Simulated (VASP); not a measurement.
CSO:

```
CELL_PARAMETERS angstrom
3.54834 2.04864 2.17977
-3.54834 2.04864 2.17977
0.00000 -4.09727 2.17977
ATOMIC_POSITIONS crystal
S 0.54100 0.54100 0.54100
O 0.99149 0.99149 0.99149
C 0.79770 0.79770 0.79770
```

The cell comes from a database or a generator and needn't be the stable form of this composition.

The cell isn't the ideal one: volume scaled by 1.25.

```yaml
Program: VASP 6.6.1
Task: relaxation of cell and atoms
Functional: LDA
Potentials_or_basis: VASP PAW LDA potentials, release 64 (S, O_s, C_s)
Cutoff: 480 eV
Occupations: gaussian, width 0.05 eV
Spin: no spin polarisation
```

At the start: pressure -9.4 GPa; volume 31.69 Å³/atom.

Question: How do energy, volume and symmetry change on relaxing?

Answer: Over 21 steps the energy falls by 265.1 meV/atom and the volume is 17.49 Å³/atom (-44.8 %); space group R3m (No. 160, to 0.05 Å).

The path:
```tsv
step	energy change (eV)	largest force (eV/Å)	pressure (GPa)	volume (Å³)
1	0.0000	5.6756	-9.39	95.07
2	-0.4009	7.5128	2.01	92.55
3	-0.4279	6.0236	1.26	91.95
4	-0.5686	1.3099	-2.58	92.72
5	-0.5881	0.4439	-0.63	92.17
6	-0.5896	0.0997	-0.69	91.98
7	-0.5913	0.3025	-0.72	91.51
8	-0.5977	1.0739	-0.83	89.22
9	-0.6150	2.3971	-0.92	82.40
10	-0.6494	4.5321	0.31	66.45
11	-0.6385	5.1794	3.35	53.69
12	-0.7238	3.3949	-1.90	59.44
13	-0.7506	2.3418	-2.00	57.91
14	-0.7766	0.2301	-0.36	55.30
15	-0.7783	0.1899	-0.21	55.64
16	-0.7812	0.3176	0.12	55.70
17	-0.7864	0.5463	0.63	55.17
18	-0.7920	0.6443	0.98	53.70
19	-0.7944	0.3250	0.63	52.51
20	-0.7952	0.0428	0.09	52.48
21	-0.7952	0.0041	0.00	52.46
```

Final structure:
```cif
data_structure
_symmetry_space_group_name_H-M 'P 1'
_symmetry_Int_Tables_number 1
_cell_length_a 3.7818
_cell_length_b 3.7818
_cell_length_c 3.7818
_cell_angle_alpha 97.731
_cell_angle_beta 97.731
_cell_angle_gamma 97.731
_cell_volume 52.46
loop_
_atom_site_label
_atom_site_type_symbol
_atom_site_fract_x
_atom_site_fract_y
_atom_site_fract_z
_atom_site_occupancy
S1 S 0.52178 0.52178 0.52178 1
O1 O 0.01148 0.01148 0.01148 1
C1 C 0.79694 0.79694 0.79694 1
```

Cost: the LDA cell relaxation behind this (3 atoms in its input) took 3.4 min on one MPI rank of AMD EPYC 9R45 (Zen 5). The host was shared with other jobs.
